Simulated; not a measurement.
# A strain series on BaF₂ (Fm-3m): uniaxial along y, other directions held

BaF₂ (started from an entry of an open crystallographic database), relaxed with r2SCAN in a PAW code, then strained (uniaxial along y, other directions held; changes of length per length, axes as in the cell below) with the atoms relaxed again within the symmetry that is left. The symmetry is Fm-3m (No. 225, cubic); a = 6.194 Å in the conventional setting, 19.81 Å³ an atom. Ba has 8 F at 2.68 Å; F has 4 Ba at 2.68 Å. Calculated for a static, non-magnetic cell.

```xyz
3
Lattice="0.0000 3.0972 3.0972 3.0972 0.0000 3.0972 3.0972 3.0972 0.0000" Properties=species:S:1:pos:R:3 pbc="T T T"
Ba    0.0000    0.0000    0.0000
F     1.5486    1.5486    1.5486
F     4.6457    4.6457    4.6457
```

Gaps are the least over each mesh (PBE 8×8×8, r2SCAN 8×8×8, HSE06 6×6×6 when unstrained) and the special points, which keep their unstrained names; stress is the change from the unstrained cell, compression positive.

```
strain (%)  gap, PBE (eV)  gap, r2SCAN (eV)  gap, HSE06 (eV)              edges, HSE06  stress along the strain, r2SCAN (GPa)  energy rise, r2SCAN (meV/atom)
     -5.75          6.990             7.551            8.932            Γ–K (0.56) → Γ                                  +5.90                            20.5
       0.0          6.840             7.412            8.765            Γ–K (0.61) → Γ                                   0.00                             0.0
     +0.32          6.824             7.397            8.749            Γ–K (0.61) → Γ                                  -0.30                             0.1
     +5.45          6.527             7.108            8.447  (0.073, 0.240, -1/6) → Γ                                  -4.78                            16.4
```

Between zero and the nearest strains the slope of the HSE06 gap against strain is -0.029 eV per percent for negative and -0.050 for positive strain.

The runs are scalar-relativistic, without spin-orbit coupling.

Where an edge lies off the special points, it is a point of the mesh or the k point where a search put PBE's edge or least direct gap, reused for the other functionals, whose own edges may lie a little apart.

Coordinates of k points refer to the reciprocal vectors of the primitive cell of the runs.

The meshes of the hybrids are coarse, so their gaps aren't converged to the digits shown.

Wall time of the runs with 3 atoms in the input: PBE single point (4 runs), 0.65 to 1.3 s each; r2SCAN single point (4 runs), 1.5 to 3.1 s each; HSE06 single point (4 runs), 29 to 47 s each. They ran on 4 threads of Arm Neoverse V1 or Arm Neoverse V2. Launch command: `dft run input.yaml --threads 4 --pin off --max-ram 5529MiB --backend cpu --events-out ev --progress --plain --runs-dir out`. This isn't a like-for-like benchmark. The hosts were shared, and the program was a development build.
